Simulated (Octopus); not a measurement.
HgS: equation of state with PBE

The system is HgS.

```
Hg S
1.0
     0.00000    2.92585    2.92585
     2.92585    0.00000    2.92585
     2.92585    2.92585    0.00000
Hg S
1 1
Direct
  0.00000 0.00000 0.00000
  0.75000 0.75000 0.75000
```

Measurements of this composition are mostly on another form, of space group No. 152.

| Item | Value |
| --- | --- |
| Program | Octopus 16.4 |
| Task | equation of state |
| Functional | PBE |
| Potentials or basis | pseudodojo_pbe (PseudoDojo 0.5, PBE) |
| k mesh | 8 × 8 × 8 |
| Occupations | fermi-dirac, width 0.05 eV |
| Spin | no spin polarisation |
| Eigensolver | chebyshev_filter |
| Volume scales | [0.94, 0.96, 0.98, 1.0, 1.02, 1.04, 1.06] |
| k-point symmetries used | yes |
| ConvRelDens | 3e-07 |
| ExtraStates | 6 |
| DerivativesOrder | 8 |

```yaml
Equilibrium_volume: "27.13 Å³/atom (rough: see the caveat)"
Bulk_modulus: 47 GPa (rough)
```

Energy against volume, from the lowest point:
```
volume (Å³/atom)  energy (meV/atom)
          23.544              88.79
          24.045              62.50
          24.546              41.61
          25.047              25.68
          25.548              13.11
          26.049               4.75
          26.550               0.00
```

All runs of the series together: 29 min on 1 thread of Arm Neoverse V1 (shared host).

Caveat: the minimum lies near or beyond the end of the volumes run; the number of grid points is fixed, so the spacing changes with the cell, which shifts volumes and moduli. Spin-orbit coupling is left out, which matters for the levels of Hg.
